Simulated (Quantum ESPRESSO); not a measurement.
Sn2Ir:

```
CELL_PARAMETERS angstrom
0.00000 3.16900 3.16900
3.16900 0.00000 3.16900
3.16900 3.16900 0.00000
ATOMIC_POSITIONS crystal
Ir 0.00000 0.00000 0.00000
Sn 0.75000 0.75000 0.75000
Sn 0.25000 0.25000 0.25000
```

A run of Quantum ESPRESSO 7.5 on this cell left the log below. Logs are shortened: lines on timing, memory, paths and dates and some standing lists are left out, and cuts for length are marked.

```text
This program is part of the open-source Quantum ESPRESSO suite
     for quantum simulation of materials; please cite
[... 6 lines left out ...]
     using ibrav=0 with symmetry is DISCOURAGED, use correct ibrav instead

     K-points division:     npool     =       2
     Subspace diagonalization in iterative solution of the eigenvalue problem:
     a serial algorithm will be used

     G-vector sticks info
     --------------------
     sticks:   dense  smooth     PW     G-vecs:    dense   smooth      PW
     Sum        3091    1531    439               113443    39957    6183

     Using Slab Decomposition

     bravais-lattice index     =            0
     lattice parameter (alat)  =       8.4691  a.u.
     unit-cell volume          =     429.5298 (a.u.)^3
     number of atoms/cell      =            3
     number of atomic types    =            2
     number of electrons       =        43.00
     number of Kohn-Sham states=           30
     kinetic-energy cutoff     =      78.0000  Ry
     charge density cutoff     =     626.0000  Ry
     scf convergence threshold =      6.0E-10
     mixing beta               =       0.5000
     number of iterations used =            8  plain     mixing
     energy convergence thresh.=      1.0E-05
     force convergence thresh. =      4.0E-04
     press convergence thresh. =      3.0E-01
     Exchange-correlation= SLA  PW   PSX  PSC
                           (   1   4  10   8   0   0   0)
     nstep                     =           40

     celldm(1)=   8.469077  celldm(2)=   0.000000  celldm(3)=   0.000000
     celldm(4)=   0.000000  celldm(5)=   0.000000  celldm(6)=   0.000000

     crystal axes: (cart. coord. in units of alat)
               a(1) = (   0.000000   0.707107   0.707107 )
               a(2) = (   0.707107   0.000000   0.707107 )
               a(3) = (   0.707107   0.707107   0.000000 )

     reciprocal axes: (cart. coord. in units 2 pi/alat)
               b(1) = ( -0.707107  0.707107  0.707107 )
               b(2) = (  0.707107 -0.707107  0.707107 )
               b(3) = (  0.707107  0.707107 -0.707107 )
[... 1242 lines left out ...]
               b(1) = ( -0.722647  0.722647  0.722647 )
               b(2) = (  0.722647 -0.722647  0.722647 )
               b(3) = (  0.722647  0.722647 -0.722647 )

     PseudoPot. # 1 for Ir read from file:
     ir_pbesol_v1.2.uspp.F.UPF
     Pseudo is Ultrasoft + core correction, Zval = 15.0
     Generated by new atomic code, or converted to UPF format
     Using radial grid of  983 points,  7 beta functions with:
                l(1) =   0
                l(2) =   0
                l(3) =   1
                l(4) =   1
                l(5) =   1
                l(6) =   2
                l(7) =   2
     Q(r) pseudized with  8 coefficients,  rinner =    1.400   1.400   1.400
                                                       1.400   1.400

     PseudoPot. # 2 for Sn read from file:
     sn_pbesol_v1.4.uspp.F.UPF
     Pseudo is Ultrasoft + core correction, Zval = 14.0
     Generated by new atomic code, or converted to UPF format
     Using radial grid of  891 points,  6 beta functions with:
                l(1) =   0
                l(2) =   0
                l(3) =   1
                l(4) =   1
                l(5) =   2
                l(6) =   2
     Q(r) pseudized with  8 coefficients,  rinner =    1.350   1.350   1.350
                                                       1.350   1.350

     atomic species   valence    mass     pseudopotential
     Ir               15.00   192.21700     Ir( 1.00)
     Sn               14.00   118.71000     Sn( 1.00)

     48 Sym. Ops., with inversion, found

   Cartesian axes

     site n.     atom                  positions (alat units)
         1        Ir     tau(   1) = (   0.0000000   0.0000000  -0.0000000  )
         2        Sn     tau(   2) = (   1.0378516   1.0378516   1.0378516  )
         3        Sn     tau(   3) = (   0.3459505   0.3459505   0.3459505  )

     number of k points=    20  Fermi-Dirac smearing, width (Ry)=  0.0037
                       cart. coord. in units 2pi/alat
        k(    1) = (   0.0000000   0.0000000   0.0000000), wk =   0.0058309
        k(    2) = (   0.1032352   0.1032352  -0.1032352), wk =   0.0466472
        k(    3) = (   0.2064705   0.2064705  -0.2064705), wk =   0.0466472
        k(    4) = (   0.3097057   0.3097057  -0.3097057), wk =   0.0466472
        k(    5) = (   0.2064705   0.0000000  -0.0000000), wk =   0.0349854
        k(    6) = (   0.3097057   0.1032352  -0.1032352), wk =   0.1399417
[... 12 lines left out ...]
        k(   19) = (  -0.1032352  -0.5161762   0.7226466), wk =   0.1399417
        k(   20) = (   0.0000000  -0.4129409   0.6194114), wk =   0.1399417

     Dense  grid:   106067 G-vectors     FFT dimensions: (  72,  72,  72)

     Smooth grid:    37461 G-vectors     FFT dimensions: (  48,  48,  48)

     Initial potential from superposition of free atoms

     starting charge      40.4999, renormalised to      43.0000

     negative rho (up, down):  3.815E-01 0.000E+00
     Starting wfcs are   30 randomized atomic wfcs

     Self-consistent Calculation

     iteration #  1     ecut=    78.00 Ry     beta= 0.50
     Davidson diagonalization with overlap
     c_bands:  1 eigenvalues not converged
     ethr =  1.00E-06,  avg # of iterations = 18.7

     negative rho (up, down):  3.099E-01 0.000E+00

     total energy              =    -498.16825773 Ry
     estimated scf accuracy    <       4.16018980 Ry
[... 275 lines left out ...]
     negative rho (up, down):  3.186E-01 0.000E+00
          total   stress  (Ry/bohr**3)                   (kbar)     P=       98.87
   0.00067212  -0.00000000  -0.00000000           98.87       -0.00       -0.00
  -0.00000000   0.00067212  -0.00000000           -0.00       98.87       -0.00
  -0.00000000  -0.00000000   0.00067212           -0.00       -0.00       98.87

=------------------------------------------------------------------------------=
   JOB DONE.
=------------------------------------------------------------------------------=
```

Question: Write the input and the command behind it.

Answer: Relaxation of cell and atoms with PBEsol, no spin polarisation. The files as run (others can give the same):

pw.in
```
&CONTROL
  calculation = 'vc-relax'
  prefix = 'pwscf'
  outdir = './tmp'
  pseudo_dir = './pseudo'
  tprnfor = .true.
  tstress = .true.
  disk_io = 'low'
  nstep = 40
  forc_conv_thr = 0.0004
  etot_conv_thr = 1d-05
/
&SYSTEM
  ibrav = 0
  A = 4.48164278
  nat = 3
  ntyp = 2
  ecutwfc = 78
  ecutrho = 626
  nbnd = 30
  occupations = 'smearing'
  smearing = 'fd'
  degauss = 0.00367493
/
&ELECTRONS
  conv_thr = 6d-10
  electron_maxstep = 120
  mixing_beta = 0.5
/
&IONS
  ion_dynamics = 'bfgs'
/
&CELL
  cell_dynamics = 'bfgs'
  press = 100
  press_conv_thr = 0.3
/
ATOMIC_SPECIES
Ir   192.2170 ir_pbesol_v1.2.uspp.F.UPF
Sn   118.7100 sn_pbesol_v1.4.uspp.F.UPF
CELL_PARAMETERS alat
   0.0000000000    0.7071067811    0.7071067811
   0.7071067811    0.0000000000    0.7071067811
   0.7071067811    0.7071067811    0.0000000000
ATOMIC_POSITIONS alat
Ir     0.0000000000    0.0000000000    0.0000000000
Sn     1.0606601716    1.0606601716    1.0606601716
Sn     0.3535533905    0.3535533905    0.3535533905
K_POINTS automatic
7 7 7 0 0 0
```

Potentials or basis: GBRV 1.5 PBEsol.
Launch:
```sh
$ OMP_NUM_THREADS=1 mpirun -n 2 pw.x -nk 2 -in pw.in > pw.out
```

The PBEsol cell relaxation behind this (3 atoms in its input) took 3.9 min (wall time) on 2 MPI ranks of Arm Neoverse V1. The host was shared with other jobs.
